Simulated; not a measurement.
Crystal: Sr2TaGaO6.

```
Ta Sr Ga O
1.0
    -2.78769    2.78769    3.94745
     2.78769   -2.78769    3.94745
     2.78769    2.78769   -3.94745
Ta Sr Ga O
1 2 1 6
Direct
  0.50000 0.50000 0.00000
  0.25000 0.75000 0.50000
  0.75000 0.25000 0.50000
  0.00000 0.00000 0.00000
  0.73290 0.23270 0.96560
  0.76730 0.73290 0.50020
  0.26710 0.76730 0.03440
  0.23270 0.26710 0.49980
  0.75010 0.75010 0.00000
  0.24990 0.24990 0.00000
```

- Program: an electronic-structure code
- Task: single point
- Functional: PBE
- Potentials or basis: built-in PAW
- Cutoff: 420 eV (not typed: the program's choice for these potentials)
- k mesh: 7 × 7 × 7
- Occupations: fermi-dirac, width 0.05 eV
- Spin: no spin polarisation

On this cell: pressure 5.3 GPa; largest force 0.085 eV/Å; band gap on the k mesh 4.11 eV, direct.

The same run follows on a disturbed copy (atoms moved at random, drawn with an rms of 0.05 Å):

```xyz
10
Lattice="-2.7877 2.7877 3.9474 2.7877 -2.7877 3.9474 2.7877 2.7877 -3.9474" Properties=species:S:1:pos:R:3 pbc="T T T"
Ta    0.0023   -0.0024    3.9416
Sr    2.7422    0.0300    1.9779
Sr   -0.0404    2.7875    1.9896
Ga   -0.0385   -0.0271   -0.0185
O     1.2760    4.0665   -0.0270
O     1.3270    1.4509    3.9713
O     1.5097   -1.2744    3.9428
O     1.5338    1.3049   -0.0140
O    -0.0175    0.0147    5.9457
O     0.0112   -0.0013    1.9976
```

Q: What does the disturbed cell give?

A: The energy moves by +7.9 meV/atom; pressure 6.2 GPa; largest force 0.956 eV/Å; band gap on the k mesh 4.12 eV, direct.

Forces in eV/Å, atoms in the order of the input:
```
Ta  -0.420  0.053  0.428
Sr   0.135 -0.175  0.026
Sr   0.089  0.027 -0.127
Ga   0.498  0.425  0.359
O    0.100  0.163  0.135
O   -0.159  0.501  0.032
O    0.231 -0.316  0.217
O   -0.547 -0.762  0.186
O   -0.011 -0.044 -0.410
O    0.084  0.127 -0.845
```

Stress tensor (GPa, compression positive):
```
 5.91  0.84 -0.07
 0.84  6.49 -0.14
-0.07 -0.14  6.07
```

Caveats: odd divisions of the mesh miss points on the zone boundary, where band edges often lie, so the gap on the mesh can be too wide; spin-orbit coupling is left out, which moves the levels of the heavy elements.

A k mesh can miss the band edges.

Of two timed runs behind this (PBE single point; inputs of 10 atoms), the shorter took 6.4 s of wall time and the longer 46 s, on 4 threads of Arm Neoverse V1. Launch command: `dft run input.yaml --threads 4 --pin off --max-ram 11264MiB --backend cpu --events-out ev --progress --plain --runs-dir out`. The hosts were shared, and the program was a development build.
